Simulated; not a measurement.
Convergence test, Al$_{3}$Cu

Method: DFT PBE, scalar-relativistic, plane waves, PAW.

```yaml
crystal:
  lattice:
    - [2.77841, 0.00000, 0.00000]
    - [0.00000, 2.77841, 0.00000]
    - [0.00000, 0.00000, 7.51340]
  atoms:
    - { symbol: Al, position: [0.00000, 0.00000, 0.50000] }
    - { symbol: Al, position: [0.50000, 0.50000, 0.22612] }
    - { symbol: Al, position: [0.50000, 0.50000, 0.77388] }
    - { symbol: Cu, position: [0.00000, 0.00000, 0.00000] }
```

- plane-wave cutoff: 420 eV
- Γ-centred k-mesh: 16×16×6
- occupation rule: Gaussian smearing, 0.1 eV
- spin treatment: unpolarised
- valence charge of the PAW sets: Al 3, Cu 19

The atoms stay fixed while the ratio of density to wavefunction cutoff is varied. ΔE is the energy extrapolated to zero smearing, less that of the reference run (9). The cell isn't necessarily relaxed at this level. Pressure is positive in compression.

| ratio | ΔE (meV/atom) | P (GPa) | largest change of a force component (eV/Å) |
| --- | --- | --- | --- |
| 2 | -3.75 | 4.11 | 0.000 |
| 3 | -0.08 | 3.85 | 0.000 |
| 9 | 0.00 | 3.84 | 0.000 |

Cost: 3 runs of about 0.65 core-minutes in all, on Arm Neoverse V2 (shared hosts).